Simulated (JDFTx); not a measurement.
# ZrS (Fm-3m) in JDFTx: equation of state

Aim: energy against volume of ZrS in PBE, for its equilibrium volume and stiffness.

Everything below comes from runs of JDFTx 1.7.0 (patched build). Logs are shortened: lines on timing, memory, paths and dates and some standing lists are left out, and cuts for length are marked. The log counts tension as positive stress, the text compression.

### Step 1. The crystal as given

The structure is cubic, space group Fm-3m (No. 225). The conventional cell has a = 5.250 Å, b = 5.250 Å, c = 5.250 Å, α = 90.00°, β = 90.00°, γ = 90.00°. Zr (site symmetry m-3m) is surrounded by 6 S at 2.62 Å. S (site symmetry m-3m) is surrounded by 6 Zr at 2.62 Å.

### Step 2. Equation of state, PBE, 17.00 Å³/atom (volume scaled by 0.94)

ZrS.in reads:

```
lattice \
    0.0000000000     4.8592673351     4.8592673351 \
    4.8592673351     0.0000000000     4.8592673351 \
    4.8592673351     4.8592673351     0.0000000000
coords-type Lattice
ion Zr     0.0000000000     0.0000000000     0.0000000000 1
ion S      0.5000000000     0.5000000000     0.5000000000 1

ion-species pseudo/Zr.upf
ion-species pseudo/S.upf
elec-cutoff 33
elec-ex-corr gga-PBE
kpoint-folding 9 9 9
elec-smearing Fermi 0.0018374661
elec-n-bands 15
electronic-SCF nIterations 100 energyDiffThreshold 1e-08
electronic-minimize nIterations 30 energyDiffThreshold 1e-7
forces-output-coords Cartesian

dump-name run.$VAR
dump End Ecomponents EigStats BandEigs Kpoints Forces Stress
```

Potentials or basis: PseudoDojo-SR-PBE-0.5-standard.

Started as:

```console
$ jdftx -c 1 -i ZrS.in -o ZrS.out
```

Output:

```text
*************** JDFTx 1.7.0 (patched build) ***************

Input parsed successfully to the following command list (including defaults):
[... the input with its defaults ...]

---------- Setting up symmetries ----------

Found 48 point-group symmetries of the bravais lattice
Found 48 space-group symmetries with basis
Applied RMS atom displacement 0 bohrs to make symmetries exact.

---------- Initializing the Grid ----------
R =
[            0      4.85927      4.85927  ]
[      4.85927            0      4.85927  ]
[      4.85927      4.85927            0  ]
unit cell volume = 229.479
G =
[  -0.646516   0.646516   0.646516  ]
[   0.646516  -0.646516   0.646516  ]
[   0.646516   0.646516  -0.646516  ]
Minimum fftbox size, Smin = [  36  36  36  ]
Chosen fftbox size, S = [  36  36  36  ]

---------- Exchange Correlation functional ----------
Initalized PBE GGA exchange.
Initalized PBE GGA correlation.

---------- Setting up pseudopotentials ----------
Width of ionic core gaussian charges (only for fluid interactions / plotting) set to 0

Reading pseudopotential file 'pseudo/Zr.upf':
  'Zr' pseudopotential, 'PBE' functional
  Generated using ONCVPSP code by D. R. Hamann
  12 valence electrons, 4 orbitals, 6 projectors, 1001 radial grid points, with lMax = 2
    4S    l: 0   occupation:  2.0   eigenvalue: -2.003021
    4P    l: 1   occupation:  6.0   eigenvalue: -1.192945
    4D    l: 2   occupation:  2.0   eigenvalue: -0.132262
    5S    l: 0   occupation:  2.0   eigenvalue: -0.163149
  Core radius for overlap checks: 1.48 bohrs.

Reading pseudopotential file 'pseudo/S.upf':
  'S' pseudopotential, 'PBE' functional
  Generated using ONCVPSP code by D. R. Hamann
  6 valence electrons, 2 orbitals, 6 projectors, 1001 radial grid points, with lMax = 2
    3S    l: 0   occupation:  2.0   eigenvalue: -0.634163
    3P    l: 1   occupation:  4.0   eigenvalue: -0.257567
  Core radius for overlap checks: 1.43 bohrs.

Initialized 2 species with 2 total atoms.

Folded 1 k-points by 9x9x9 to 729 k-points.

---------- Setting up k-points, bands, fillings ----------
Reduced to 35 k-points under symmetry.
Computing the number of bands and number of electrons
Calculating initial fillings.
nElectrons:  18.000000   nBands: 15   nStates: 35

----- Setting up reduced wavefunction bases (one per k-point) -----
average nbasis = 2078.097 , ideal nbasis = 2077.817

---------- Setting up ewald sum ----------
Optimum gaussian width for ewald sums = 2.206995 bohr.
Real space sum over 1331 unit cells with max indices [  5  5  5  ]
Reciprocal space sum over 2197 terms with max indices [  6  6  6  ]

---------- Allocating electronic variables ----------
Initializing wave functions:  linear combination of atomic orbitals
Note: number of bands (15) exceeds available atomic orbitals (14)
Zr pseudo-atom occupations:   s ( 2 2 )  p ( 6 )  d ( 2 )
S pseudo-atom occupations:   s ( 2 )  p ( 4 )
	FillingsUpdate:  mu: +0.616009335  nElectrons: 18.000000
LCAOMinimize: Iter:   0  F: -57.6421542343568802  |grad|_K:  1.033e-03  alpha:  1.000e+00
	FillingsUpdate:  mu: +0.621650101  nElectrons: 18.000000
LCAOMinimize: Iter:   1  F: -57.6442749100883489  |grad|_K:  1.826e-04  alpha:  4.838e-01  linmin: -4.806e-02  cgtest:  1.690e-01
	FillingsUpdate:  mu: +0.620387787  nElectrons: 18.000000
[... 4 lines of inner loops ...]
LCAOMinimize: Iter:   4  F: -57.6443884450570749  |grad|_K:  1.714e-07  alpha:  8.380e-01  linmin: -4.205e-03  cgtest:  1.720e-02
	FillingsUpdate:  mu: +0.620560577  nElectrons: 18.000000
LCAOMinimize: Iter:   5  F: -57.6443884451698736  |grad|_K:  2.243e-08  alpha:  1.009e+00  linmin:  6.733e-02  cgtest: -3.172e-01
LCAOMinimize: Converged (|Delta F|<1.000000e-06 for 2 iters).

-------- Electronic minimization -----------
Will mix electronic density at each iteration.
	FillingsUpdate:  mu: +0.620560577  nElectrons: 18.000000
	FillingsUpdate:  mu: +0.590665687  nElectrons: 18.000000
SCF: Cycle:  0   F: -57.721083587074375   dF: -7.670e-02   |Residual|: 8.721e-02   |deigs|: 8.564e-02
	FillingsUpdate:  mu: +0.581277833  nElectrons: 18.000000
SCF: Cycle:  1   F: -57.728642506532672   dF: -7.559e-03   |Residual|: 3.988e-02   |deigs|: 1.728e-02
	FillingsUpdate:  mu: +0.576010320  nElectrons: 18.000000
SCF: Cycle:  2   F: -57.729767623029439   dF: -1.125e-03   |Residual|: 9.056e-03   |deigs|: 9.845e-03
	FillingsUpdate:  mu: +0.576210920  nElectrons: 18.000000
SCF: Cycle:  3   F: -57.729799601549644   dF: -3.198e-05   |Residual|: 2.414e-03   |deigs|: 1.032e-03
	FillingsUpdate:  mu: +0.576082186  nElectrons: 18.000000
SCF: Cycle:  4   F: -57.729803624823724   dF: -4.023e-06   |Residual|: 3.971e-04   |deigs|: 2.846e-04
	FillingsUpdate:  mu: +0.576137583  nElectrons: 18.000000
SCF: Cycle:  5   F: -57.729804176823670   dF: -5.520e-07   |Residual|: 1.618e-04   |deigs|: 1.353e-04
	FillingsUpdate:  mu: +0.576134120  nElectrons: 18.000000
SCF: Cycle:  6   F: -57.729804404783110   dF: -2.280e-07   |Residual|: 2.462e-05   |deigs|: 8.961e-05
	FillingsUpdate:  mu: +0.576136330  nElectrons: 18.000000
SCF: Cycle:  7   F: -57.729804439564212   dF: -3.478e-08   |Residual|: 1.794e-05   |deigs|: 2.769e-05
	FillingsUpdate:  mu: +0.576136741  nElectrons: 18.000000
SCF: Cycle:  8   F: -57.729804454220819   dF: -1.466e-08   |Residual|: 2.537e-05   |deigs|: 3.659e-05
	FillingsUpdate:  mu: +0.576136957  nElectrons: 18.000000
SCF: Cycle:  9   F: -57.729804457930619   dF: -3.710e-09   |Residual|: 2.978e-06   |deigs|: 1.493e-05
	FillingsUpdate:  mu: +0.576137108  nElectrons: 18.000000
SCF: Cycle: 10   F: -57.729804459166289   dF: -1.236e-09   |Residual|: 2.154e-06   |deigs|: 1.518e-05
SCF: Converged (|Delta E|<1.000000e-08 for 2 iters).

Setting wave functions to eigenvectors of Hamiltonian

# Stress tensor in Cartesian coordinates [Eh/a0^3]:
[ -0.000253285            0            0  ]
[            0 -0.000253285            0  ]
[            0            0 -0.000253285  ]

# Ionic positions in lattice coordinates:
ion Zr   0.000000000000000   0.000000000000000   0.000000000000000 1
ion S   0.500000000000000   0.500000000000000   0.500000000000000 1

# Forces in Cartesian coordinates:
force Zr   0.000000000000000  -0.000000000000000   0.000000000000000 1
force S   0.000000000000000  -0.000000000000000  -0.000000000000000 1

# Energy components:
   Eewald =      -50.5321399824925663
       EH =        7.4582752622782111
     Eloc =      -30.7335999699878712
      Enl =        6.7687244468470942
      Exc =      -13.3021210790582849
 Exc_core =        3.9952812323103415
       KE =       18.6161711239882663
-------------------------------------
     Etot =      -57.7294089661148035
       TS =        0.0003954930514867
-------------------------------------
        F =      -57.7298044591662887

IonicMinimize: Iter:   0  F: -57.729804459166289  |grad|_K:  2.710e-40
IonicMinimize: Converged (|grad|_K<1.000000e-04).

#--- Lowdin population analysis ---
# oxidation-state Zr +0.235
# oxidation-state S -0.089

Dumping 'run.eigStats' ...
	eMin: -1.255415 at state 0 ( [ +0.000000 +0.000000 +0.000000 ] spin 0 )
	HOMO: +0.572558 at state 8 ( [ +0.000000 +0.111111 +0.444444 ] spin 0 )
	mu  : +0.576137
	LUMO: +0.577273 at state 27 ( [ +0.111111 +0.222222 -0.444444 ] spin 0 )
	eMax: +0.925173 at state 13 ( [ +0.000000 +0.222222 +0.222222 ] spin 0 )
	HOMO-LUMO gap: +0.004715
	Optical gap  : +0.011452 at state 6 ( [ +0.000000 +0.111111 +0.222222 ] spin 0 )
Done!
[note: the HOMO, LUMO and gaps printed at the end count levels as full or empty at half filling, so they show a gap where a level is partly filled]
```

Wall time 45 s (1 thread of Arm Neoverse V1, shared host); peak memory 0.09 GiB.

Results:

```yaml
Free_energy: -1570.9080 eV
Pressure: 7.5 GPa
Band_gap_on_the_k_mesh: none (metal or under the smearing width)
```

### Step 3. Equation of state, PBE, 17.36 Å³/atom (volume scaled by 0.96)

ZrS.in, as its differences from that of step 2:

```diff
@@ -1,5 +1,5 @@
 lattice \
-    0.0000000000     4.8592673351     4.8592673351 \
-    4.8592673351     0.0000000000     4.8592673351 \
-    4.8592673351     4.8592673351     0.0000000000
+    0.0000000000     4.8934886549     4.8934886549 \
+    4.8934886549     0.0000000000     4.8934886549 \
+    4.8934886549     4.8934886549     0.0000000000
 coords-type Lattice
```

Potentials or basis: PseudoDojo-SR-PBE-0.5-standard.

Started as:

```console
$ jdftx -c 1 -i ZrS.in -o ZrS.out
```

Run time: 45 s. Hardware: 1 thread of Arm Neoverse V1, shared host; peak memory 0.09 GiB.

The run converged. Its results:

| Item | Value |
| --- | --- |
| Free energy | -1570.9341 eV |
| Pressure | 4.1 GPa |
| Band gap on the k mesh | none (metal or under the smearing width) |

### Step 4. Equation of state, PBE, 17.73 Å³/atom (volume scaled by 0.98)

ZrS.in, as its differences from that of step 3:

```diff
@@ -1,5 +1,5 @@
 lattice \
-    0.0000000000     4.8934886549     4.8934886549 \
-    4.8934886549     0.0000000000     4.8934886549 \
-    4.8934886549     4.8934886549     0.0000000000
+    0.0000000000     4.9272379191     4.9272379191 \
+    4.9272379191     0.0000000000     4.9272379191 \
+    4.9272379191     4.9272379191     0.0000000000
 coords-type Lattice
```

Started as:

```console
$ jdftx -c 1 -i ZrS.in -o ZrS.out
```

Wall time 57 s (1 thread of Arm Neoverse V1, shared host); peak memory 0.1 GiB.

Results (log left out):

```yaml
Free_energy: -1570.9458 eV
Pressure: 1.1 GPa
Band_gap_on_the_k_mesh: none (metal or under the smearing width)
```

### Step 5. Equation of state, PBE, 18.09 Å³/atom

ZrS.in, as its differences from that of step 4:

```diff
@@ -1,5 +1,5 @@
 lattice \
-    0.0000000000     4.9272379191     4.9272379191 \
-    4.9272379191     0.0000000000     4.9272379191 \
-    4.9272379191     4.9272379191     0.0000000000
+    0.0000000000     4.9605310771     4.9605310771 \
+    4.9605310771     0.0000000000     4.9605310771 \
+    4.9605310771     4.9605310771     0.0000000000
 coords-type Lattice
```

Potentials or basis: PseudoDojo-SR-PBE-0.5-standard.

Started as:

```console
$ jdftx -c 1 -i ZrS.in -o ZrS.out
```

Output:

```text
*************** JDFTx 1.7.0 (patched build) ***************

[... 9 lines left out ...]
---------- Initializing the Grid ----------
R =
[            0      4.96053      4.96053  ]
[      4.96053            0      4.96053  ]
[      4.96053      4.96053            0  ]
unit cell volume = 244.126
G =
[  -0.633318   0.633318   0.633318  ]
[   0.633318  -0.633318   0.633318  ]
[   0.633318   0.633318  -0.633318  ]
Minimum fftbox size, Smin = [  40  40  40  ]
Chosen fftbox size, S = [  40  40  40  ]

---------- Exchange Correlation functional ----------
Initalized PBE GGA exchange.
Initalized PBE GGA correlation.

---------- Setting up pseudopotentials ----------
Width of ionic core gaussian charges (only for fluid interactions / plotting) set to 0

Reading pseudopotential file 'pseudo/Zr.upf':
  'Zr' pseudopotential, 'PBE' functional
  Generated using ONCVPSP code by D. R. Hamann
  12 valence electrons, 4 orbitals, 6 projectors, 1001 radial grid points, with lMax = 2
    4S    l: 0   occupation:  2.0   eigenvalue: -2.003021
    4P    l: 1   occupation:  6.0   eigenvalue: -1.192945
    4D    l: 2   occupation:  2.0   eigenvalue: -0.132262
    5S    l: 0   occupation:  2.0   eigenvalue: -0.163149
  Core radius for overlap checks: 1.48 bohrs.

Reading pseudopotential file 'pseudo/S.upf':
  'S' pseudopotential, 'PBE' functional
  Generated using ONCVPSP code by D. R. Hamann
  6 valence electrons, 2 orbitals, 6 projectors, 1001 radial grid points, with lMax = 2
    3S    l: 0   occupation:  2.0   eigenvalue: -0.634163
    3P    l: 1   occupation:  4.0   eigenvalue: -0.257567
  Core radius for overlap checks: 1.43 bohrs.

Initialized 2 species with 2 total atoms.

Folded 1 k-points by 9x9x9 to 729 k-points.

---------- Setting up k-points, bands, fillings ----------
Reduced to 35 k-points under symmetry.
Computing the number of bands and number of electrons
Calculating initial fillings.
nElectrons:  18.000000   nBands: 15   nStates: 35

----- Setting up reduced wavefunction bases (one per k-point) -----
average nbasis = 2210.413 , ideal nbasis = 2210.444

---------- Setting up ewald sum ----------
Optimum gaussian width for ewald sums = 2.252987 bohr.
Real space sum over 1331 unit cells with max indices [  5  5  5  ]
Reciprocal space sum over 2197 terms with max indices [  6  6  6  ]

---------- Allocating electronic variables ----------
Initializing wave functions:  linear combination of atomic orbitals
Note: number of bands (15) exceeds available atomic orbitals (14)
Zr pseudo-atom occupations:   s ( 2 2 )  p ( 6 )  d ( 2 )
S pseudo-atom occupations:   s ( 2 )  p ( 4 )
	FillingsUpdate:  mu: +0.573843315  nElectrons: 18.000000
LCAOMinimize: Iter:   0  F: -57.6497595818593496  |grad|_K:  1.210e-03  alpha:  1.000e+00
	FillingsUpdate:  mu: +0.580811293  nElectrons: 18.000000
LCAOMinimize: Iter:   1  F: -57.6525737583985318  |grad|_K:  1.817e-04  alpha:  4.593e-01  linmin: -8.811e-02  cgtest:  2.803e-01
LCAOMinimize: Encountered beta<0, resetting CG.
[... 4 lines of inner loops ...]
LCAOMinimize: Iter:   3  F: -57.6526893078756260  |grad|_K:  2.041e-06  alpha:  4.818e-01  linmin: -2.203e-04  cgtest:  1.627e-03
	FillingsUpdate:  mu: +0.579889858  nElectrons: 18.000000
LCAOMinimize: Iter:   4  F: -57.6526893222289232  |grad|_K:  1.108e-07  alpha:  8.744e-01  linmin: -4.323e-03  cgtest:  1.261e-02
LCAOMinimize: Converged (|Delta F|<1.000000e-06 for 2 iters).

-------- Electronic minimization -----------
Will mix electronic density at each iteration.
	FillingsUpdate:  mu: +0.579889858  nElectrons: 18.000000
	FillingsUpdate:  mu: +0.553447840  nElectrons: 18.000000
SCF: Cycle:  0   F: -57.723063064400328   dF: -7.037e-02   |Residual|: 8.476e-02   |deigs|: 9.328e-02
	FillingsUpdate:  mu: +0.543817933  nElectrons: 18.000000
SCF: Cycle:  1   F: -57.729976458632109   dF: -6.913e-03   |Residual|: 3.939e-02   |deigs|: 1.670e-02
	FillingsUpdate:  mu: +0.538091451  nElectrons: 18.000000
SCF: Cycle:  2   F: -57.731124555110476   dF: -1.148e-03   |Residual|: 8.670e-03   |deigs|: 1.014e-02
	FillingsUpdate:  mu: +0.538435880  nElectrons: 18.000000
SCF: Cycle:  3   F: -57.731152665623583   dF: -2.811e-05   |Residual|: 2.349e-03   |deigs|: 9.793e-04
	FillingsUpdate:  mu: +0.538262703  nElectrons: 18.000000
SCF: Cycle:  4   F: -57.731156671678150   dF: -4.006e-06   |Residual|: 3.859e-04   |deigs|: 2.887e-04
	FillingsUpdate:  mu: +0.538316595  nElectrons: 18.000000
SCF: Cycle:  5   F: -57.731157188313510   dF: -5.166e-07   |Residual|: 1.692e-04   |deigs|: 1.284e-04
	FillingsUpdate:  mu: +0.538307814  nElectrons: 18.000000
SCF: Cycle:  6   F: -57.731157412225578   dF: -2.239e-07   |Residual|: 3.743e-05   |deigs|: 5.291e-05
	FillingsUpdate:  mu: +0.538313430  nElectrons: 18.000000
SCF: Cycle:  7   F: -57.731157453554140   dF: -4.133e-08   |Residual|: 1.841e-05   |deigs|: 1.904e-05
	FillingsUpdate:  mu: +0.538313841  nElectrons: 18.000000
SCF: Cycle:  8   F: -57.731157467390965   dF: -1.384e-08   |Residual|: 2.731e-05   |deigs|: 1.771e-05
	FillingsUpdate:  mu: +0.538313917  nElectrons: 18.000000
SCF: Cycle:  9   F: -57.731157471560550   dF: -4.170e-09   |Residual|: 2.888e-06   |deigs|: 9.876e-06
	FillingsUpdate:  mu: +0.538313984  nElectrons: 18.000000
SCF: Cycle: 10   F: -57.731157472690327   dF: -1.130e-09   |Residual|: 2.814e-06   |deigs|: 1.114e-05
SCF: Converged (|Delta E|<1.000000e-08 for 2 iters).

Setting wave functions to eigenvectors of Hamiltonian

# Stress tensor in Cartesian coordinates [Eh/a0^3]:
[  5.28944e-05            0            0  ]
[            0  5.28944e-05            0  ]
[            0            0  5.28944e-05  ]

# Ionic positions in lattice coordinates:
ion Zr   0.000000000000000   0.000000000000000   0.000000000000000 1
ion S   0.500000000000000   0.500000000000000   0.500000000000000 1

# Forces in Cartesian coordinates:
force Zr   0.000000000000000   0.000000000000000  -0.000000000000000 1
force S  -0.000000000000000   0.000000000000000   0.000000000000000 1

# Energy components:
   Eewald =      -49.5005823717525786
       EH =        7.8144217555117139
     Eloc =      -32.0289395269014818
      Enl =        6.7563964828197971
      Exc =      -13.2514442617074621
 Exc_core =        3.9952810625144259
       KE =       18.4841495320587512
-------------------------------------
     Etot =      -57.7307173274568299
       TS =        0.0004401452334964
-------------------------------------
        F =      -57.7311574726903274

IonicMinimize: Iter:   0  F: -57.731157472690327  |grad|_K:  9.386e-41
IonicMinimize: Converged (|grad|_K<1.000000e-04).

#--- Lowdin population analysis ---
# oxidation-state Zr +0.296
# oxidation-state S -0.156

Dumping 'run.eigStats' ...
	eMin: -1.298628 at state 0 ( [ +0.000000 +0.000000 +0.000000 ] spin 0 )
	HOMO: +0.535156 at state 8 ( [ +0.000000 +0.111111 +0.444444 ] spin 0 )
	mu  : +0.538314
	LUMO: +0.539379 at state 27 ( [ +0.111111 +0.222222 -0.444444 ] spin 0 )
	eMax: +0.864418 at state 13 ( [ +0.000000 +0.222222 +0.222222 ] spin 0 )
	HOMO-LUMO gap: +0.004223
	Optical gap  : +0.009590 at state 6 ( [ +0.000000 +0.111111 +0.222222 ] spin 0 )
Done!
[note: the HOMO, LUMO and gaps printed at the end count levels as full or empty at half filling, so they show a gap where a level is partly filled]
```

It took 56 s on 1 thread of Arm Neoverse V1, shared host; peak memory 0.1 GiB.

What came out:

- Free energy: -1570.9448 eV
- Pressure: -1.6 GPa
- Band gap on the k mesh: none (metal or under the smearing width)

### Step 6. Equation of state, PBE, 18.45 Å³/atom (volume scaled by 1.02)

ZrS.in, as its differences from that of step 5:

```diff
@@ -1,5 +1,5 @@
 lattice \
-    0.0000000000     4.9605310771     4.9605310771 \
-    4.9605310771     0.0000000000     4.9605310771 \
-    4.9605310771     4.9605310771     0.0000000000
+    0.0000000000     4.9933832337     4.9933832337 \
+    4.9933832337     0.0000000000     4.9933832337 \
+    4.9933832337     4.9933832337     0.0000000000
 coords-type Lattice
```

Potentials or basis: PseudoDojo-SR-PBE-0.5-standard.

Started as:

```console
$ jdftx -c 1 -i ZrS.in -o ZrS.out
```

Wall time 57 s (1 thread of Arm Neoverse V1, shared host); peak memory 0.1 GiB.

Results (log left out):

```yaml
Free_energy: -1570.9324 eV
Pressure: -3.9 GPa
Band_gap_on_the_k_mesh: none (metal or under the smearing width)
Loewdin_charges: Zr +0.31; S -0.18 e
```

### Step 7. Equation of state, PBE, 18.81 Å³/atom (volume scaled by 1.04)

ZrS.in, as its differences from that of step 6:

```diff
@@ -1,5 +1,5 @@
 lattice \
-    0.0000000000     4.9933832337     4.9933832337 \
-    4.9933832337     0.0000000000     4.9933832337 \
-    4.9933832337     4.9933832337     0.0000000000
+    0.0000000000     5.0258087087     5.0258087087 \
+    5.0258087087     0.0000000000     5.0258087087 \
+    5.0258087087     5.0258087087     0.0000000000
 coords-type Lattice
```

Started as:

```console
$ jdftx -c 1 -i ZrS.in -o ZrS.out
```

Wall time 56 s (1 thread of Arm Neoverse V1, shared host); peak memory 0.1 GiB.

It converged, with:

| Quantity | Value |
| --- | --- |
| Free energy | -1570.9097 eV |
| Pressure | -6.1 GPa |
| Band gap on the k mesh | none (metal or under the smearing width) |
| Loewdin charges | Zr +0.33; S -0.20 e |

### Step 8. Equation of state, PBE, 19.17 Å³/atom (volume scaled by 1.06)

ZrS.in, as its differences from that of step 7:

```diff
@@ -1,5 +1,5 @@
 lattice \
-    0.0000000000     5.0258087087     5.0258087087 \
-    5.0258087087     0.0000000000     5.0258087087 \
-    5.0258087087     5.0258087087     0.0000000000
+    0.0000000000     5.0578210924     5.0578210924 \
+    5.0578210924     0.0000000000     5.0578210924 \
+    5.0578210924     5.0578210924     0.0000000000
 coords-type Lattice
```

Started as:

```console
$ jdftx -c 1 -i ZrS.in -o ZrS.out
```

It took 58 s on 1 thread of Arm Neoverse V1, shared host; peak memory 0.1 GiB.

Results (log left out):

```yaml
Free_energy: -1570.8779 eV
Pressure: -8.0 GPa
Band_gap_on_the_k_mesh: none (metal or under the smearing width)
Loewdin_charges: Zr +0.35; S -0.22 e
```

### Step 9. Equation of state, PBE

Potentials or basis: PseudoDojo-SR-PBE-0.5-standard.

This step only gathers the single runs of the series.

Results:

```yaml
Equilibrium_volume: 17.88 Å³/atom
Bulk_modulus: 133 GPa
Pressure_derivative_of_the_bulk_modulus: 4.5
```

Energy against volume, from the lowest point:
```
volume (Å³/atom)  energy (meV/atom)
          17.003              18.92
          17.364               5.89
          17.726               0.00
          18.088               0.51
          18.450               6.74
          18.811              18.08
          19.173              33.99
```
